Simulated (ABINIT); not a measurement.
Crystal: LaSb.

```
CELL_PARAMETERS angstrom
0.00000 3.24500 3.24500
3.24500 0.00000 3.24500
3.24500 3.24500 0.00000
ATOMIC_POSITIONS crystal
La 0.00000 0.00000 0.00000
Sb 0.50000 0.50000 0.50000
```

Program: ABINIT 10.8.3 (patched build). Alike in all runs: no spin polarisation; cell as given; smearing fermi-dirac 0.05 eV. Hardware: 1 thread of Arm Neoverse V1, with other jobs on the host.

Q: Order these runs on this cell by their wall time, lowest first.
A. task single point; level LDA; potentials or basis JTH PAW LDA v2.0; k mesh 4 × 4 × 4; cutoff (eV) 680; fine-grid cutoff 1278.94 eV; mesh quality coarse
B. task single point; level PBEsol; potentials or basis JTH PAW PBE v2.0; k mesh 9 × 9 × 9; cutoff (eV) 544; fine-grid cutoff 1088.46 eV; mesh quality not flagged
C. task band structure; level LDA-PZ; potentials or basis JTH PAW LDA v2.0; k mesh 7 × 7 × 7; cutoff (eV) 680; fine-grid cutoff 1278.94 eV; mesh quality not flagged

A: A (22 s), B (73 s), C (190 s).

Caveats: some runs use coarse meshes.
